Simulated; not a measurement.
AlN with vanadium replacing Al — gradients and hyperfine constants around a point defect

Defect: vanadium replacing Al, neutral cell, 48 atoms; a supercell of AlN (wurtzite type, P6_3mc) built from an entry of the Crystallography Open Database (COD), with the ions relaxed around the defect (PBE).

```xyz
48
Lattice="9.3390 0.0000 0.0000 -3.1130 5.3919 0.0000 0.0000 0.0000 9.9620" Properties=species:S:1:pos:R:3 pbc="T T T"
V    -0.0039    1.7964   -0.0677
Al   -0.0006    1.7972    4.9807
Al   -1.5557    4.4939    0.0100
Al   -1.5591    4.4915    4.9716
Al    3.1264    1.7930    0.0042
Al    3.1160    1.7985    4.9745
Al    1.5693    4.5133    0.0010
Al    1.5606    4.4961    4.9758
Al    6.2129    1.8009    0.0045
Al    6.2236    1.7996    4.9746
Al    4.6571    4.4738    0.0023
Al    4.6690    4.4889    4.9757
Al    1.5567    0.9001    2.4935
Al    1.5701    0.8906    7.4506
Al    0.0028    3.5949    2.4921
Al    0.0013    3.6116    7.4517
Al    4.6704    0.8994    2.4907
Al    4.6715    0.9026    7.4673
Al    3.1112    3.5933    2.4889
Al    3.1125    3.5916    7.4681
Al    7.7819    0.8972    2.4917
Al    7.7658    0.8886    7.4520
Al    6.2262    3.5953    2.4890
Al    6.2264    3.5946    7.4676
N    -0.0004    1.7972    1.9417
N    -0.0014    1.7971    6.9043
N    -1.5550    4.4940    1.9068
N    -1.5625    4.4894    6.8673
N     3.1144    1.7960    1.9035
N     3.1177    1.7992    6.8722
N     1.5583    4.4963    1.9012
N     1.5640    4.4985    6.8750
N     6.2255    1.7982    1.9035
N     6.2219    1.8026    6.8723
N     4.6676    4.4904    1.9017
N     4.6692    4.4848    6.8750
N     1.5579    0.8991    4.3994
N     1.6179    0.8670    9.3444
N     0.0024    3.5964    4.3992
N     0.0080    3.6680    9.3456
N     4.6702    0.8992    4.3882
N     4.6748    0.9103    9.3674
N     3.1126    3.5941    4.3875
N     3.1049    3.5821    9.3709
N     7.7806    0.8966    4.3997
N     7.7096    0.8538    9.3456
N     6.2249    3.5945    4.3862
N     6.2284    3.5972    9.3739
```

Sites (sets of like atoms) are named by element and the number of their first atom in this list.

The defect sits at fractional position (0.1106, 0.3332, 0.9932).

Method: Kohn–Sham DFT, PBE, plane waves and PAW, scalar-relativistic, collinear spin, 420 eV cutoff, Γ-centred 3×4×2 k-points, Fermi–Dirac smearing 0.01 eV. Start moments as typed (μB): 2 on each V, none on the rest.

V_zz is the principal component of the electric field gradient with the largest magnitude, η = (V_xx − V_yy)/V_zz and C_Q = eQV_zz/h.

Moments used: Q(51V) = -52.00 mb; Q(14N) = 20.44 mb; Q(27Al) = 146.6 mb.

A_iso = (2μ₀/3) g_e μB g_N μN ρ_s(0)/(2S h), the Fermi-contact part, from the all-electron spin density at the nucleus; none is given for heavy atoms that carry spin.

The last gradient column comes from a run on the pure host: its own cell of 4 atoms at the same lattice, PBE, 12×12×7 k-points, ions relaxed with PBE. Small differences can come from the two k-meshes. Its pressure is 4 GPa.

Problem. What gradients do the nuclei at and around the defect feel?

Solution. The cell carries 2 unpaired electrons (S = 1).

```csv
site,atoms alike,distance (Å),to the next image (Å),V_zz (10²¹ V/m²),η,C_Q (MHz),V_zz (η) in the pure host,m (μB),A_iso (MHz)
V,1,0.00,6.23,-0.33,0.67,0.409,Al 0.48 (0.00),1.39,-109.2 (51V)
N38,1,1.95,4.74,-0.49,0.81,-0.242,-0.017 (0.00),0.00,-2.6 (14N)
N40,1,1.95,4.74,-0.51,0.95,-0.251,-0.017 (0.00),0.00,-2.6 (14N)
N46,1,1.96,6.42,0.44,0.95,0.219,-0.017 (0.00),0.00,-2.6 (14N)
N25,1,2.01,6.54,0.067,0.54,0.033,-0.017 (0.00),0.00,-2.8 (14N)
N26,1,2.99,6.91,0.43,0.15,0.211,-0.017 (0.00),0.00,0.1 (14N)
Al22,1,3.04,6.91,0.63,0.43,2.22,0.48 (0.00),0.00,11.0 (27Al)
Al6,1,5.83,5.93,0.46,0.01,1.63,0.48 (0.00),0.00,0.3 (27Al)
N41,1,6.51,6.52,-0.071,0.32,-0.035,-0.017 (0.00),0.00,0.0 (14N)
```

The nearest sites are listed, then the nearest (where missing) and the farthest of each element: 9 of 48 sites, with |V_zz| up to 0.93 on the others.

Against the pure host, among the host's own atoms, the gradient tensor moves most on N40 at 1.95 Å, by 0.51 along its most changed direction (V_zz from -0.017 to -0.51); on N41, the farthest listed (6.51 Å), it moves by 0.05.

The impurity has 4 N at 1.95–2.01 Å; also 1 N at 2.99 Å.

The defect repeats with the cell of 48 atoms, so it feels its images. Al6 and N41 lie about as near to a second image as to the first, so V_zz and η there (zeros too) aren't those beside a lone defect. The shape of the repeated cell lowers the symmetry of the defect's site from 3m to 1, so η and the spread among like neighbours partly reflect the cell. With a gap of 0.9 eV on this mesh, small gradients can still move by 0.1 × 10²¹ V/m² or more as the k-mesh gets denser. The cell keeps the host's lattice, and with the defect in it the PBE pressure is 5 GPa. Where η is near 1 the sign of V_zz means little. Semilocal functionals spread defect spins too far and underestimate core polarisation. Measured constants also hold orbital terms, which on transition-metal ions can be as large as the contact part and opposite in sign.

Of two timed runs behind this (inputs of 4 to 48 atoms), the shorter took 25 s of wall time and the longer 3.5 min, on 1 to 4 threads of Arm Neoverse N1 or Intel Xeon 6975P-C (Granite Rapids). Launch command of the longer: `dft run input.yaml --threads 4 --pin off --max-ram 8192MiB --backend cpu --events-out ev --progress --plain --runs-dir out`. The machines were shared, so the times are rough. The program was a development build.
